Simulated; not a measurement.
All numbers below come from an electronic-structure code, DFT PBE, scalar-relativistic, plane waves, PAW. Settings: cutoff 420 eV, Γ-centred meshes spaced at most about 0.3 Å⁻¹, and about 0.25 Å⁻¹ or finer for metals (2π included), Gaussian smearing. Spin is collinear in cells that carry moments; the others ran without spin or lost their moments.

Temperature and zero-point effects are left out.

Question: Order these relaxed structures of Mn2RuN3 by energy, lowest first, with the energy over the lowest of them.
A.
(no moments)
```
Mn Ru N
1.0
     4.37967   -2.74976    0.00000
     4.37967    2.74976    0.00000
     0.00000    0.00000    4.90770
Mn Ru N
4 2 6
Direct
  0.97149 0.38579 0.02018
  0.61421 0.02851 0.02018
  0.02851 0.61421 0.52018
  0.38579 0.97149 0.52018
  0.35821 0.64179 0.94300
  0.64179 0.35821 0.44300
  0.05613 0.27463 0.38161
  0.72537 0.94386 0.38161
  0.94386 0.72537 0.88161
  0.27463 0.05613 0.88161
  0.28911 0.71089 0.34142
  0.71089 0.28911 0.84142
```

B.
(opposed, unequal moments (Mn +2.2, Ru -1.7, N -0.2 μB))
```
Mn Ru N
1.0
     5.07549    0.00000    0.00000
    -2.53775    4.39550    0.00000
     0.00000    0.00000    2.66057
Mn Ru N
2 1 3
Direct
  0.33333 0.66667 0.50000
  0.66667 0.33333 0.50000
  0.00000 0.00000 0.50000
  0.50000 0.00000 0.00000
  0.00000 0.50000 0.00000
  0.50000 0.50000 0.00000
```

Answer: A (0 meV/atom), B (774 meV/atom). Forms: A Cmc2_1; B P6/mmm. Counting N atoms around Mn and Ru (those within 1.25 times the shortest such distance or 1.15 times the sum of covalent radii; the shortest distance is added where it is long for a bond): A has Mn 4, Ru 4; B has Mn 6, Ru 12 from 2.9 Å. Origin: A, reached from a Materials Project cell; B, invented.

The magnetic state reached may not be the lowest. Cells relaxed within their symmetry can be saddle points. Some types were kept out of the candidates beforehand, so the set may lack a known form.
